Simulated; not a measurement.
Crystal: SnS2 (Berndtite-2T).

```
Sn S
1.0
     3.63900    0.00000    0.00000
    -1.81950    3.15147    0.00000
     0.00000    0.00000    5.86800
Sn S
1 2
Direct
  0.00000 0.00000 0.00000
  0.66667 0.33333 0.75000
  0.33333 0.66667 0.25000
```

Program: an electronic-structure code. Alike in all runs: potentials or basis built-in PAW; cell as given.

Task: Order these runs on this cell by their pressure, lowest first.
A. level PBE; spin off; k mesh 8 × 8 × 5; cutoff (eV) 420; smearing gaussian 0.022 eV; mesh quality not flagged
B. level PBEsol; spin SOC, no magnetisation; k mesh 6 × 6 × 4; cutoff (eV) 420; smearing fermi-dirac 0.05 eV; points for each segment of the path 14; mesh quality not flagged
C. level r2SCAN50; spin off; k mesh 4 × 4 × 3; cutoff (eV) 500; smearing fermi-dirac 0.05 eV; points for each segment of the path 4; mesh quality coarse
D. level RPBE; spin off; k mesh 8 × 8 × 5; cutoff (eV) 420; smearing fermi-dirac 0.05 eV; points for each segment of the path 14; mesh quality not flagged

Result: C (-2.1 GPa), B (1.2 GPa), A (4.3 GPa), D (6.3 GPa).

Caveats: some runs use coarse meshes; this functional lacks dispersion, which binds the layers, so the pressure and a relaxed spacing across them are unreliable (some runs); the PAW data sets come from PBE, with cores solved anew for the run's functional, which leaves a small shift of forces and pressure (some runs); the thresholds are loose for stress (some runs).

Wall-clock times with 3 atoms in the input: PBE single point, 5.4 s; RPBE band structure, 9.5 s; PBEsol band structure with spin-orbit coupling, 59 s; r2SCAN50 band structure, 9.1 min. They ran on 2 threads of Intel Xeon at 2.5 GHz (Skylake/Cascade Lake). The times give a sense of scale, and aren't a controlled comparison. The hosts were shared, and the program was a development build.
